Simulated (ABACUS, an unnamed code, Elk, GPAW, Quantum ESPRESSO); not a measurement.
# Fitting the PBEsol energy curve of Nb

Space group Fm-3m (No. 225). a = 4.230 Å, b = 4.230 Å, c = 4.230 Å, α = 90.00°, β = 90.00°, γ = 90.00°
| atom | site | symmetry | x | y | z |
| --- | --- | --- | --- | --- | --- |
| Nb | 4a | m-3m | 0.0000 | 0.0000 | 0.0000 |

This isn't the form of Nb at room conditions, which is bcc.

The cell was scaled at fixed shape and fractions and run with Elk, all-electron APW+lo, large basis; PBEsol, k mesh 11 × 11 × 11 on the cell of 1 atom, fermi-dirac occupations of 0.05 eV, no spin polarisation, no spin-orbit coupling. Energies are those that the program minimises, any entropy of the smearing included. For a metal such a mesh isn't converged to the digits shown.

| V (Å³/atom) | energy over the lowest row (meV/atom) |
| --- | --- |
| 17.7864 | 2.48 |
| 18.1649 | 0.00 |
| 18.5433 | 6.07 |
| 18.9217 | ? |
| 19.3002 | 40.69 |
| 19.6786 | 67.75 |
| 20.0570 | 100.48 |

Question: Fit the third-order Birch-Murnaghan form, give V0, B0 and B′, and predict the energy left open.

Answer: With y = (V0/V)^(2/3), E = E0 + (9 V0 B0/16) [(y - 1)³ B′ + (y - 1)² (6 - 4y)]. Least squares through the rows shown give V0 = 18.0799 Å³/atom, E0 = -0.23 meV, B0 = 177.5 GPa (1 eV/Å³ = 160.218 GPa) and B′ = 3.99, with a largest miss of 0.01 meV. At V = 18.9217 the form with these constants gives 19.90 meV; the run gave 19.89 meV an atom. Other set-ups at this level, from all their volumes (Å³/atom, GPa): ABACUS, PseudoDojo NC SR 0.4.1 PBEsol standard, plane waves: V0 18.097, B0 177.6; GPAW, PAW data sets generated for this functional: V0 18.009, B0 177.4; the unnamed code, all-electron LAPW, scalar-relativistic: V0 18.079, B0 177.7; Quantum ESPRESSO, GBRV 1.5 PBEsol: V0 18.057, B0 177.8.

Wall-clock: PBEsol equation of state in the unnamed code, 40 s on one thread. The hosts were shared, and the unnamed code was a development build. The version of Quantum ESPRESSO was 7.5.
